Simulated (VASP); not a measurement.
# BaVO3: equation of state with PBE

Crystal: BaVO3.

```
CELL_PARAMETERS angstrom
3.98249 0.00000 0.00000
0.00000 3.98249 0.00000
0.00000 0.00000 3.98249
ATOMIC_POSITIONS crystal
Ba 0.00000 0.00000 0.00000
V 0.50000 0.50000 0.50000
O 0.50000 0.50000 0.00000
O 0.00000 0.50000 0.50000
O 0.50000 0.00000 0.50000
```

The cell comes from a database or a generator and needn't be the stable form of this composition.

| Quantity | Value |
| --- | --- |
| Program | VASP 6.6.1 |
| Task | equation of state |
| Functional | PBE |
| Potentials or basis | VASP PAW PBE potentials, release 64 (Ba_sv, V_sv, O) |
| Cutoff | 520 eV |
| k mesh | 7 × 7 × 7 |
| Occupations | fermi-dirac, width 0.05 eV |
| Spin | collinear spin, ferromagnetic start |
| Starting moments | [0.0, 2.0, 0.0, 0.0, 0.0] μB |
| Further INCAR settings | ALGO = Normal; EDIFF = 1e-07; NBANDS = 32 |

```yaml
Equilibrium_volume: 12.47 Å³/atom
Bulk_modulus: 170 GPa
Pressure_derivative_of_the_bulk_modulus: 4.6
```

Energy against volume, from the lowest point:
```
volume (Å³/atom)  energy (meV/atom)
          11.875              15.95
          12.127               4.80
          12.380               0.00
          12.633               0.84
          12.885               6.72
          13.138              17.08
          13.391              31.47
```

All runs of the series together: 7 min on 1 thread of AMD EPYC 9R45 (Zen 5), with other jobs on the host.

Spin-orbit coupling is left out, which matters for the levels of Ba.
